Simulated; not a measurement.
A plane-wave DFT run (scalar-relativistic PAW potentials unless the input names others): input and command.

```yaml
crystal:
  lattice:
    - [3.9155750297, 0.0, 0.0]
    - [0.0, 3.9155750297, 0.0]
    - [0.0, 0.0, 3.9155750297]
  atoms:
    - { symbol: Sr, position: [0.0, 0.0, 0.0] }
    - { symbol: Fe, position: [0.5, 0.5, 0.5], spin: 3.97 }
    - { symbol: O, position: [0.0, 0.5, 0.5] }
    - { symbol: O, position: [0.5, 0.0, 0.5] }
    - { symbol: O, position: [0.5, 0.5, 0.0] }
basis:
  ecutwfc: 420
kpoints:
  mp_grid: { grid: [10, 10, 10] }
hamiltonian:
  xc: pbe
  hubbard: { sites: [{ species: Fe, l: d, u_eff: 5.3 }] }
scf:
  occupations: { method: gaussian, width: 1.0 }
  max_iter: 60
output:
  forces: true
  eigenvalues: true
  stress: true
magnetization:
  spin_polarized: true
```

```bash
dft run input.yaml --threads 1 --pin off --max-ram 2560MiB --backend cpu --events-out ev --progress --plain --runs-dir out
```

Abridged log:
```
Basis set: ecut = 420 eV, 1189 PW (Γ), exchange–correlation on 54×54×54 points (8 copies of the dense FFT grid, shifted against one another)
Bands: 31, of which v1, the nominal top of the filled ones, is band 22 counted from 1 (21 counted from 0)
Symmetry: 48 space group operations
k-points: 56 of 1000
SCF iter   1: F=—  HF=-9726.732968 eV  |F-HF|=—  |Δ(HF+E_count)|=         —  Δρ=3.90e-2 (↑3.90e-2 ↓3.43e-2) dr2=1.93e0  dr2_m=2.66e-1  M=4.126 μB ∫|m|=4.253 μB  β_m=1.00  ethr=3.10e-3  ⟨swp⟩=5.2  Hψ=15379  notcnv=0
spin=Collinear: Kerker preconditioning applied to the charge; magnetization (m = ρ↑ − ρ↓) channel mixes plain (no charge-response kernel on spin).
SCF iter   2: F=—  HF=-9726.687594 eV  |F-HF|=—  |Δ(HF+E_count)|=   4.54e-2  Δρ=2.58e-2 (↑1.91e-2 ↓2.58e-2) dr2=1.41e0  dr2_m=4.53e-2  M=4.211 μB ∫|m|=4.419 μB  β_m=1.00  ethr=3.10e-3  ⟨swp⟩=1.0  Hψ=4368  notcnv=0
SCF iter   3: F=—  HF=-9726.729226 eV  |F-HF|=—  |Δ(HF+E_count)|=   4.16e-2  Δρ=1.64e-2 (↑1.55e-2 ↓1.64e-2) dr2=9.42e-1  dr2_m=7.98e-4  M=4.232 μB ∫|m|=4.434 μB  β_m=1.00  ethr=3.10e-3  ⟨swp⟩=1.0  Hψ=3371  notcnv=0  defer=2
SCF iter   4: F=—  HF=-9726.608238 eV  |F-HF|=—  |Δ(HF+E_count)|=   1.21e-1  Δρ=1.38e-2 (↑9.64e-3 ↓1.38e-2) dr2=1.81e-1  dr2_m=1.20e-2  M=4.278 μB ∫|m|=4.390 μB  β_m=0.30  ethr=2.14e-3  ⟨swp⟩=2.1  Hψ=5670  notcnv=0  defer=19
SCF iter   5: F=—  HF=-9726.654779 eV  |F-HF|=—  |Δ(HF+E_count)|=   4.65e-2  Δρ=5.80e-3 (↑5.80e-3 ↓4.38e-3) dr2=5.17e-2  dr2_m=1.29e-3  M=4.297 μB ∫|m|=4.432 μB  β_m=1.00  ethr=4.11e-4  ⟨swp⟩=2.2  Hψ=5976  notcnv=0  defer=20
SCF iter   6: F=—  HF=-9726.690015 eV  |F-HF|=—  |Δ(HF+E_count)|=   3.52e-2  Δρ=3.02e-3 (↑3.02e-3 ↓1.95e-3) dr2=1.14e-2  dr2_m=6.26e-4  M=4.312 μB ∫|m|=4.430 μB  β_m=0.30  ethr=1.17e-4  ⟨swp⟩=2.7  Hψ=6589  notcnv=0  defer=29
SCF iter   7: F=—  HF=-9726.705940 eV  |F-HF|=—  |Δ(HF+E_count)|=   1.59e-2  Δρ=5.71e-3 (↑1.82e-3 ↓5.71e-3) dr2=2.91e-2  dr2_m=3.05e-3  M=4.323 μB ∫|m|=4.418 μB  β_m=0.30  ethr=2.59e-5  ⟨swp⟩=2.0  Hψ=5993  notcnv=0  defer=29
SCF iter   8: F=—  HF=-9726.710043 eV  |F-HF|=—  |Δ(HF+E_count)|=   4.10e-3  Δρ=1.23e-3 (↑1.13e-3 ↓1.23e-3) dr2=3.48e-4  dr2_m=5.94e-4  M=4.329 μB ∫|m|=4.429 μB  β_m=1.00  ethr=2.59e-5  ⟨swp⟩=2.2  Hψ=5949  notcnv=0  defer=33
   ...
SCF iter  10: F=—  HF=-9726.717461 eV  |F-HF|=—  |Δ(HF+E_count)|=   2.39e-3  Δρ=3.45e-4 (↑2.33e-4 ↓3.45e-4) dr2=1.42e-4  dr2_m=1.76e-5  M=4.343 μB ∫|m|=4.437 μB  β_m=1.00  ethr=6.40e-7  ⟨swp⟩=2.0  Hψ=6018  notcnv=0  defer=34
SCF iter  11: F=—  HF=-9726.718625 eV  |F-HF|=—  |Δ(HF+E_count)|=   1.16e-3  Δρ=1.70e-4 (↑1.70e-4 ↓1.50e-4) dr2=1.99e-5  dr2_m=8.63e-6  M=4.346 μB ∫|m|=4.438 μB  β_m=0.30  ethr=3.22e-7  ⟨swp⟩=2.2  Hψ=4649  notcnv=0  defer=34
Mixer restart at iter 11: flushing history
spin-set hold released at iteration 11 (site moments contracting): the magnetisation degrees of freedom join the quasi-Newton model from the next iteration; the mixer history was flushed
SCF iter  12: F=—  HF=-9726.719333 eV  |F-HF|=—  |Δ(HF+E_count)|=   7.08e-4  Δρ=2.03e-4 (↑1.65e-4 ↓2.03e-4) dr2=3.31e-5  dr2_m=1.19e-5  M=4.348 μB ∫|m|=4.439 μB  β_m=0.65  ethr=4.51e-8  ⟨swp⟩=2.3  Hψ=5707  notcnv=0  defer=34
SCF iter  13: F=—  HF=-9726.720213 eV  |F-HF|=—  |Δ(HF+E_count)|=   8.80e-4  Δρ=3.61e-4 (↑2.47e-4 ↓3.61e-4) dr2=1.00e-4  dr2_m=1.55e-5  M=4.354 μB ∫|m|=4.440 μB  β_m=0.59  ethr=4.51e-8  ⟨swp⟩=2.4  Hψ=6140  notcnv=0  defer=34
SCF iter  14: F=—  HF=-9726.720207 eV  |F-HF|=—  |Δ(HF+E_count)|=   6.45e-6  Δρ=1.40e-4 (↑9.75e-5 ↓1.40e-4) dr2=9.50e-6  dr2_m=5.74e-6  M=4.354 μB ∫|m|=4.441 μB  β_m=0.80  ethr=4.51e-8  ⟨swp⟩=2.0  Hψ=6089  notcnv=0  defer=34
SCF iter  15: F=—  HF=-9726.720219 eV  |F-HF|=—  |Δ(HF+E_count)|=   1.25e-5  Δρ=5.94e-5 (↑1.65e-5 ↓5.94e-5) dr2=1.85e-6  dr2_m=5.63e-7  M=4.355 μB ∫|m|=4.441 μB  β_m=0.90  ethr=2.16e-8  ⟨swp⟩=2.6  Hψ=5725  notcnv=0  defer=34
SCF iter  16: F=—  HF=-9726.720220 eV  |F-HF|=—  |Δ(HF+E_count)|=   5.13e-7  Δρ=1.59e-5 (↑1.59e-5 ↓1.28e-5) dr2=2.31e-7  dr2_m=3.05e-8  M=4.355 μB ∫|m|=4.441 μB  β_m=0.85  ethr=4.21e-9  ⟨swp⟩=2.0  Hψ=4980  notcnv=0  defer=34
SCF iter  17: F=-9726.720220 eV  HF=-9726.720220 eV  |F-HF|=2.70e-8  |Δ(HF+E_count)|=   3.90e-8  Δρ=5.44e-6 (↑5.44e-6 ↓3.07e-6) dr2=5.16e-8  dr2_m=1.99e-9  M=4.355 μB ∫|m|=4.441 μB  ethr=2.27e-10  ⟨swp⟩=10.6  Hψ=15310  notcnv=0
SCF 1 converged in 17 iterations: F = -9726.720220 eV  dr2 = 5.16e-8
SCF converged after 17 iterations
Magnetization: 4.3553 μB (24.1777 up, 19.8223 down)
Absolute magnetization: 4.4447 μB (∫|ρ↑−ρ↓|, with the PAW one-centre terms)
Spin contamination: 0.2816 ħ² per cell (⟨S²⟩ above its minimum at these occupations)
Per-site moments (μB) at R_I (Å): [(0.00464079, 1.14210098), (3.70433263, 0.80758734), (0.08342593, 0.80758734), (0.08342593, 0.80758734), (0.08342593, 0.80758734)]
Free energy (F): -9726.720220 eV
Harris-Foulkes:  -9726.720220 eV  (|F-HF|=2.70e-8)
Internal energy: -9726.009683 eV  (E = F + TS)
E sigma→0 (E₀):  -9726.364951 eV
Entropy (-TS):   -0.710537 eV (-142.107 meV/atom)
Fermi energy:    10.050033 eV
--- Forces (eV/Å), atoms counted from 1 ---
  atom   1  Sr     0.00000000     0.00000000     0.00000000
  atom   2  Fe     0.00000000     0.00000000     0.00000000
  atom   3  O      0.00000000     0.00000000     0.00000000
  atom   4  O      0.00000000     0.00000000     0.00000000
  atom   5  O      0.00000000     0.00000000     0.00000000
--- Stress (GPa, compression-positive) ---
        3.008991       0.000000       0.000000
        0.000000       3.008991       0.000000
        0.000000       0.000000       3.008991
  P = ⅓ Tr σ = 3.0090 GPa (30.090 kbar)
Occupation matrices written to <dir>
```

Question: What is wrong with this input?

Answer: The fault is a smearing of electronvolts (scf.occupations: {"method": "gaussian", "width": 0.1} → {"method": "gaussian", "width": 1.0}, the first being the value of the sound run). Setting it back cures it. The run converged all the same, with an energy at zero smearing 1.58 meV/atom above the reference's, pressure 3.01 GPa, largest force 0.000 eV/Å, no gap on the mesh, so convergence alone doesn't show that an input is right. A reference run on usual settings, whose relaxation ended at this geometry, converged, and the end of its own relaxation has pressure 0.03 GPa, largest force 0.000 eV/Å, no gap on the mesh.

The run took 26 s on 1 thread of Arm Neoverse V1 (shared host), peak memory 0.5 GiB.